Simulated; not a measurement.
# ThTe: the effect of functional

Crystal: ThTe.

```
Th Te
1.0
     3.83800    0.00000    0.00000
     0.00000    3.83800    0.00000
     0.00000    0.00000    3.83800
Th Te
1 1
Direct
  0.50000 0.50000 0.50000
  0.00000 0.00000 0.00000
```

Alike in all runs:

- Program: an electronic-structure code
- Task: band structure
- Potentials or basis: built-in PAW
- k mesh: 7 × 7 × 7
- Occupations: fermi-dirac, width 0.05 eV
- Spin: no spin polarisation

| functional | cutoff | pressure (GPa) |
| --- | --- | --- |
| LDA | 420 eV (not typed: the program's choice for these potentials) | -4.0 |
| PBE | 420 eV (not typed: the program's choice for these potentials) | 1.1 |
| PBEsol | 420 eV (not typed: the program's choice for these potentials) | -2.5 |
| RPBE | 420 eV (not typed: the program's choice for these potentials) | 2.7 |
| revPBE | 420 eV (not typed: the program's choice for these potentials) | 2.3 |
| BLYP | 420 eV (not typed: the program's choice for these potentials) | ? |
| r2SCAN | 500 eV (not typed: the program's choice for these potentials) | 1.9 |

What does the run with functional BLYP give?

Pressure 7.1 GPa.

Caveats: the PAW data sets come from PBE, with cores solved anew for the run's functional, which leaves a small shift of forces and pressure (some runs); the magnetic or orbital state may not be the lowest (some runs).

Wall-clock times with 2 atoms in the input: PBEsol band structure, 1.7 s; BLYP band structure, 1.8 s; PBE band structure, 1.8 s; RPBE band structure, 1.8 s; LDA band structure, 2.2 s; revPBE band structure, 2.4 s; r2SCAN band structure, 3.7 s. They ran on 2 threads of Arm Neoverse V2. This isn't a like-for-like benchmark. The hosts were shared, and the program was a development build.
